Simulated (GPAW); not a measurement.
# LaTe in GPAW: convergence with plane-wave cutoff (eV)

The system is LaTe.

```
La Te
1.0
     0.00000    3.21800    3.21800
     3.21800    0.00000    3.21800
     3.21800    3.21800    0.00000
La Te
1 1
Direct
  0.00000 0.00000 0.00000
  0.50000 0.50000 0.50000
```

* Program: GPAW 26.7.0
* Task: convergence study
* Functional: PBE
* Potentials or basis: GPAW PAW data sets (gpaw-data 1.2.1)
* Cutoff: 300 eV
* Basis: pw
* k mesh: 7 × 7 × 7
* Occupations: fermi-dirac, width 0.05 eV
* Spin: no spin polarisation

These are the settings of the first run; the series varies plane-wave cutoff (eV), with any setting tied to it.

Hardware: 1 thread of Arm Neoverse V1, with other jobs on the host.

| plane-wave cutoff (eV) | energy less the tightest run, at zero smearing (meV/atom) | pressure (GPa) | SCF cycles | CPU time (s) | peak memory (GiB) |
| --- | --- | --- | --- | --- | --- |
| 300 | 29.02 | 0.99 | 10 | 9.3 | 0.15 |
| 350 | 16.53 | 1.14 | 10 | 11 | 0.15 |
| 400 | 9.40 | 1.17 | 10 | 16 | 0.16 |
| 500 | 2.05 | 1.27 | 9 | 18 | 0.17 |
| 600 | 0.75 | 1.32 | 9 | 25 | 0.19 |
| 700 | 0.35 | 1.32 | 9 | 26 | 0.2 |
| 800 | 0.09 | 1.32 | 9 | 31 | 0.22 |
| 1000 | 0.06 | 1.32 | 9 | 49 | 0.26 |
| 1200 | 0.00 | 1.32 | 9 | 75 | 0.32 |

Against the tightest run, the energy stays within 1 meV/atom from 600 on; the pressure stays within 0.1 GPa from 500 on. The tightest run that finished is the yardstick and may itself not be fully converged.

Caveat, for the tightest run too: one-centre terms of the f shell are cut off. Spin-orbit coupling is left out, which matters for the levels of La, Te.
